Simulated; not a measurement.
SnPt3 under changes of volume

One of the cells (16.000 Å³/atom); the others are scaled copies at fixed shape and fractional positions:

```
Pt Sn
1.0
     4.00000    0.00000    0.00000
     0.00000    4.00000    0.00000
     0.00000    0.00000    4.00000
Pt Sn
3 1
Direct
  0.50000 0.50000 0.00000
  0.50000 0.00000 0.50000
  0.00000 0.50000 0.50000
  0.00000 0.00000 0.00000
```

* Program: an electronic-structure code
* Functional: r2SCAN
* Potentials or basis: built-in PAW
* Cutoff: 500 eV (not typed: the program's choice for these potentials)
* k mesh: 7 × 7 × 7
* Occupations: fermi-dirac, width 0.05 eV
* Spin: no spin polarisation

```csv
volume (Å³/atom),energy over the lowest point (meV/atom),pressure (GPa)
15.040,?,?
15.360,42.62,15.5
15.680,17.76,9.6
16.000,3.98,4.4
16.320,0.00,-0.2
16.640,4.64,-4.3
16.960,16.91,-7.9
```

What does the run at 15.040 Å³/atom give?

Energy over the lowest point 80.05 meV/atom; pressure 22.1 GPa.

Worked out: A Birch-Murnaghan fit of order 3 (a polynomial in V^(-2/3)) to the other rows has its minimum at 16.30 Å³/atom with B0 = V·E''(V) = 222 GPa and B' = 5.4. It gives 80.05 meV/atom at 15.040 Å³/atom, against the run's 80.05, and -dE/dV = 22.2 GPa, against 22.1.

Energies are extrapolated to zero smearing.

Caveats: the PAW data sets come from PBE, with cores solved anew for the run's functional, which leaves a small shift of forces and pressure.

Run times: 7 timed runs behind this (r2SCAN single point; inputs of 4 atoms) needed 4.3 to 5.9 s of wall time each (median 5.5 s), on 2 threads of Arm Neoverse V1. Launch command: `dft run input.yaml --threads 2 --pin off --max-ram 5632MiB --backend cpu --events-out ev --progress --plain --runs-dir out`. The hosts were shared, so the times are rough. The program was a development build.
